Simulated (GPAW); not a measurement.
Runs of GPAW 26.7.0 on GaN. It takes space group P6_3mc (No. 186, hexagonal). Conventional cell: a = 3.180 Å, b = 3.180 Å, c = 5.166 Å, α = 90.00°, β = 90.00°, γ = 120.00°. Ga (site symmetry 3m) is surrounded by 4 N at 1.94 to 1.95 Å. Around N (site symmetry 3m) lie 4 Ga at 1.94 to 1.95 Å. 

| task | level | potentials or basis | spin | cell | eigensolver | optimizer | fmax | max steps | band path | gap on the mesh (eV) | pressure (GPa) | relaxed volume (Å³/atom) | largest force (eV/Å) |
| --- | --- | --- | --- | --- | --- | --- | --- | --- | --- | --- | --- | --- | --- |
| relaxation of cell and atoms | revTPSS | GPAW PAW data sets (gpaw-data 1.2.1), pw | off | relaxed | davidson | FIRE | 0.05 eV/Å | 100 | - | 1.50 | -0.5 | - | 0.02 |
| band structure | mBEEF | GPAW PAW data sets (gpaw-data 1.2.1), pw | SOC, no magnetisation | as given | - | - | - | - | GMKGALHA,LM,KH | 2.51 | 8.0 | - | 0.22 |
| relaxation of cell and atoms | RPBE | the program's PAW data sets (release 1.2.1) made for this functional, pw | off | relaxed | - | LBFGS | 0.01 eV/Å | 40 | - | 1.50 | 0.0 | 12.39 | - |
| relaxation of cell and atoms | BLYP+D4 | PAW data sets generated in the run's folder for this functional, pw | off | relaxed | davidson | BFGS | 0.02 eV/Å | 100 | - | (b) | -0.1 | (c) | 0.01 |
| relaxation of cell and atoms | revPBE+D4 | the program's PAW data sets (release 1.2.1) made for this functional, pw | off | relaxed | - | BFGS | 0.01 eV/Å | 60 | - | 1.90 | 0.0 | (a) | - |

Alike in all rows: k mesh 7 × 7 × 4; cutoff (eV) 800; smearing fermi-dirac 0.05 eV.

Q: Estimate the missing entries.

A: (a) 11.67; (b) 1.94; (c) 11.75.

Caveats: the data sets keep Ga 3d, Li 1s and Be 1s frozen, and some such compounds lay over 1.5 % in volume off other programs; the real-space grid changes only in steps as the cell moves (some runs); the PAW data sets were made with another functional, which shifts forces and pressure a little (some runs); spin-orbit coupling was added after a scalar SCF, so levels and gaps hold it while energy, forces, pressure and moments don't (some runs); this program's spin-orbit splittings come out too wide for heavy elements (some runs).

A k mesh can miss the band edges, and rows without SOC leave out spin-orbit coupling on Ga.

Runs at the PBE level aren't shown here.

Wall-clock times with 4 atoms in the input: revPBE+D4 cell relaxation, 4 min; mBEEF band structure, 4.4 min; RPBE cell relaxation, 4.5 min; BLYP+D4 cell relaxation, 5.3 min; revTPSS cell relaxation, 30 min. They ran on one thread of Arm Neoverse V1 or Intel Xeon Platinum 8175M (Skylake/Cascade Lake). The times give a sense of scale, and aren't a controlled comparison. The hosts were shared with other jobs, which can slow a run.
